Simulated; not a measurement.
## KInTe2, settings compared

The input file (plane waves):

```yaml
crystal:
  lattice:
    - [-4.27238, 4.27238, 3.705738]
    - [4.27238, -4.27238, 3.705738]
    - [4.27238, 4.27238, -3.705738]
  atoms:
    - { symbol: In, position: [0.75, 0.25, 0.5] }
    - { symbol: In, position: [0.25, 0.75, 0.5] }
    - { symbol: Te, position: [0.677, 0.177, 0.854] }
    - { symbol: Te, position: [0.177, 0.323, 0.5] }
    - { symbol: Te, position: [0.323, 0.823, 0.146] }
    - { symbol: Te, position: [0.823, 0.677, 0.5] }
    - { symbol: K, position: [0.25, 0.25, 0.0] }
    - { symbol: K, position: [0.75, 0.75, 0.0] }
  symmetry: { tolerance: 0.0003 }
kpoints:
  mp_grid: { grid: [3, 3, 3], shift: [0, 0, 0] }
magnetization:
  spin_polarized: false
scf:
  occupations: { method: fermi_dirac }
hamiltonian:
  pseudopotentials: { kind: paw }
  xc: pbe
basis:
  ecutwfc: 420
output:
  forces: true
  stress: true
  eigenvalues: true
  write_density: true
  write_potential: true
  elf: true
  volumetric_format: npy
relax:
  max_steps: 40
  cell: {}
```

Launch command:

```bash
dft run input.yaml --threads 1 --pin off --max-ram 2560MiB --backend cpu --events-out ev --progress --plain --runs-dir out
```

Origin of the cell: a database entry, scaled a little.

The smearing width isn't typed, so it takes its default of 0.1 eV.

Output of this run (shortened):

```
Pseudopotentials: kind: paw
Pseudopotential: In, paw, valence charge 13, recommended cutoff 420 eV (normal), In.paw
Pseudopotential: Te, paw, valence charge 16, recommended cutoff 420 eV (normal), Te.paw
Pseudopotential: K, paw, valence charge 9, recommended cutoff 420 eV (normal), K.paw
Functional definition: PBE
  exchange = pbe_x(kappa = kappa, mu = beta*pi^2/3)
  correlation = pbe_c(beta = beta)
Crystal: 8 atoms, lattice volume = 270.567 Å³
Basis set: ecut = 420 eV, 5265 PW (Γ), exchange–correlation on 96×96×96 points (8 copies of the dense FFT grid, shifted against one another)
Bands: 65, of which v1, the nominal top of the filled ones, is band 54 counted from 1 (53 counted from 0)
Symmetry: 16 space group operations
Space group: I4/mcm (ITA 140), of the structure as read, at distance tolerance 1.9e-3 Å
[… 7 lines left out …]
Initial density: superposition of atomic densities (neutral atoms: chi_scale 0, normalization atom), corrected by the library's trained network
Functional: x = pbe(κ = 0.804, μ = 0.219515), c = pbe(β = 0.066725)
SCF iter   1: F=—  HF=-42196.653995 eV  Δρ=7.13e-4  dr2=1.18e-3  defer=2
SCF iter   2: F=—  HF=-42196.653112 eV  Δρ=4.03e-4  dr2=2.50e-4  defer=2
SCF iter   3: F=—  HF=-42196.653372 eV  Δρ=2.33e-4  dr2=7.78e-5  defer=2
SCF iter   4: F=—  HF=-42196.653741 eV  Δρ=4.77e-5  dr2=5.93e-6  defer=2
SCF iter   5: F=—  HF=-42196.653739 eV  Δρ=1.48e-5  dr2=8.61e-7  defer=2
SCF iter   6: F=-42196.653739 eV  HF=-42196.653739 eV  Δρ=2.70e-6  dr2=2.87e-8
relax step   1: F+E_penalty+E_count = -42196.653739 eV  Δ(F+E_penalty+E_count) = +0.000e0 eV  max|allowed force component| = 1.249e-1 eV/Å  Δτ_max = 0.0000 Å  P = +1.590 GPa  Ω = 270.567 Å³ […]
relax step   2: F+E_penalty+E_count = -42196.723442 eV  Δ(F+E_penalty+E_count) = -6.970e-2 eV  max|allowed force component| = 7.994e-2 eV/Å  Δτ_max = 0.0010 Å  P = +0.129 GPa  Ω = 282.970 Å³ […]
relax step   3: F+E_penalty+E_count = -42196.735915 eV  Δ(F+E_penalty+E_count) = -1.247e-2 eV  max|allowed force component| = 1.414e-2 eV/Å  Δτ_max = 0.0422 Å  P = +0.030 GPa  Ω = 290.044 Å³ […]
relax step   4: F+E_penalty+E_count = -42196.736493 eV  Δ(F+E_penalty+E_count) = -5.777e-4 eV  max|allowed force component| = 1.102e-4 eV/Å  Δτ_max = 0.0028 Å  P = -0.001 GPa  Ω = 290.168 Å³ […]
relax step   5: F+E_penalty+E_count = -42196.738886 eV  Δ(F+E_penalty+E_count) = -2.393e-3 eV  max|allowed force component| = 1.799e-4 eV/Å  Δτ_max = 0.0000 Å  P = -0.005 GPa  Ω = 290.168 Å³  stress off target by 1.40e-2 GPa […]
SCF 5 converged in 6 iterations: F = -42196.738886 eV  dr2 = 1.52e-11
basis re-selected at this cell: Δ(F+E_penalty+E_count) = -2.393e-3 eV, ΔP = -0.003 GPa vs the last step (what re-selecting the basis moved, of the pressure what is left beyond the Pulay corre […]
SCF converged after 6 iterations
Free energy (F): -42196.738886 eV
Harris-Foulkes:  -42196.738886 eV  (|F-HF|=5.82e-11)
Internal energy: -42196.738257 eV  (E = F + TS)
E sigma→0 (E₀):  -42196.738571 eV
Entropy (-TS):   -0.000629 eV (-0.079 meV/atom)
Fermi energy:    6.425787 eV
--- Per-component energies (eV) ---
  E_band       = -1492.726107
  E_kinetic    = 1713.724961
  E_local      = -9936.177092  (includes V_loc(G=0)·N_el)
  E_nonlocal   = -479.869523
  E_hartree    = 5170.563878
  E_xc         = -1196.617319
  E_vxc        = -942.956749  (∫ρ·V_xc dr)
  E_paw        = -28525.396760  (= ΣΔE_a)
  E_vpaw       = -2188.574905  (= ΣTr[D̂ρ^β])
  E_aug_tail   = -0.000735  (compensation charges beyond the density's cutoff)
  E_ewald      = -8942.965667
  E_smearing   = -0.000629  (= −TS)
  Σ components = -42196.738886   (vs F -42196.738886, Δ=0.00e0)
--- Forces (eV/Å), atoms counted from 1 ---
  atom   1  In    -0.000000     0.000000     0.000000
  atom   2  In     0.000000    -0.000000    -0.000000
  atom   3  Te    -0.000180    -0.000180     0.000000
  atom   4  Te     0.000180    -0.000180    -0.000000
  atom   5  Te     0.000180     0.000180    -0.000000
  atom   6  Te    -0.000180     0.000180     0.000000
  atom   7  K      0.000000     0.000000    -0.000000
  atom   8  K     -0.000000     0.000000     0.000000
  max |Σ_I F_I| component: 3.04e-18 eV/Å
--- Stress (GPa, compression-positive) ---
       -0.000330       0.000000      -0.000000
        0.000000      -0.000330      -0.000000
       -0.000000       0.000000      -0.013978
  P = ⅓ Tr σ = -0.0049 GPa (-0.049 kbar)
--- Relaxed structure (4 steps of the walk, 4 accepted, 1 SCFs on fresh bases) ---
  F+E_penalty+E_count = -42196.738886 eV   max|allowed force component| = 1.799e-4 eV/Å   (the final SCF, on the basis selected at the relaxed cell)
  cell:  # Å, volume = 290.1683 Å³
    - [-4.411096, 4.411096, 3.728180]
    - [4.411096, -4.411096, 3.728180]
    - [4.411096, 4.411096, -3.728180]
  atoms:
    - { symbol: In, position: [0.75, 0.25, 0.500000] }
    - { symbol: In, position: [0.25, 0.75, 0.500000] }
    - { symbol: Te, position: [0.673820, 0.173820, 0.847640] }
    - { symbol: Te, position: [0.173820, 0.326180, 0.5] }
    - { symbol: Te, position: [0.326180, 0.826180, 0.152360] }
    - { symbol: Te, position: [0.826180, 0.673820, 0.5] }
    - { symbol: K, position: [0.25, 0.25, -2.046e-19] }
    - { symbol: K, position: [0.750000, 0.750000, -2.046e-19] }
```

The same input was run again with these changes:

1. `kpoints.mp_grid.grid` [3, 3, 3] → [4, 4, 4]; `scf.eigensolver.kind` default → davidson; `accuracy` default → high
2. `scf.occupations.method` fermi_dirac → gaussian; `scf.occupations.width` default → 0.001
3. `scf.mixing.algorithm` default → msr1; `scf.mixing.beta` default → 0.05; `accuracy` default → high
4. `kpoints.mp_grid.kspacing` default → 0.3; `scf.max_iter` default → 50

| run | end | SCF iterations | volume (Å³/atom) | max force component (eV/Å) | moment (μB) | ΔE(σ→0) (meV/atom) |
| --- | --- | --- | --- | --- | --- | --- |
| base | converged | 28 | 36.27 | 0.000 | – | 0 |
| 1 | converged | 28 | 36.20 | 0.000 | – | -1.76 |
| 2 | converged | 28 | 36.27 | 0.000 | – | -0.03 |
| 3 | converged | 37 | 36.27 | 0.000 | – | 0.00 |
| 4 | input refused | 0 | – | – | – | – |

Energies are compared only where functional, datasets, charge and starting cell are the same.

Caveats of the base run: no spin-orbit coupling, though heavy elements are present; the relaxation held the start's symmetry, so the end may be a saddle point.

The base run took 48 s on 1 thread of Arm Neoverse V1, on a shared host, peak memory 0.57 GiB, from the program's own first density.
